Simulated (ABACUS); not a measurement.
AlAs: equation of state with PBE

The system is AlAs.

```
As Al
1.0
     0.00000    2.83040    2.83040
     2.83040    0.00000    2.83040
     2.83040    2.83040    0.00000
As Al
1 1
Direct
  0.75000 0.75000 0.75000
  0.00000 0.00000 0.00000
```

| Property | Result |
| --- | --- |
| Program | ABACUS 3.10.1 |
| Task | equation of state |
| Functional | PBE |
| Potentials or basis | PseudoDojo NC SR 0.4.1 PBE standard |
| Cutoff | 1143 eV |
| Density cutoff | 4572 eV |
| Basis | plane waves |
| k mesh | 8 × 8 × 8 |
| Occupations | fermi-dirac, width 0.05 eV |
| Spin | no spin polarisation |

| Item | Value |
| --- | --- |
| Equilibrium volume | 23.49 Å³/atom |
| Bulk modulus | 67 GPa |
| Pressure derivative of the bulk modulus | 4.2 |

Energy against volume, from the lowest point:
```tsv
volume (Å³/atom)	energy (meV/atom)
21.314	50.20
21.768	30.32
22.221	15.85
22.675	6.29
23.128	1.15
23.582	0.00
24.035	2.45
```

All runs of the series together: 60 s on 4 threads of Intel(R) Xeon(R) Platinum 8375C CPU @ 2.90GHz (Ice Lake) (shared host).

PBE usually gives volumes a little too large and moduli too small. Zero-point motion and thermal expansion aren't in these numbers.
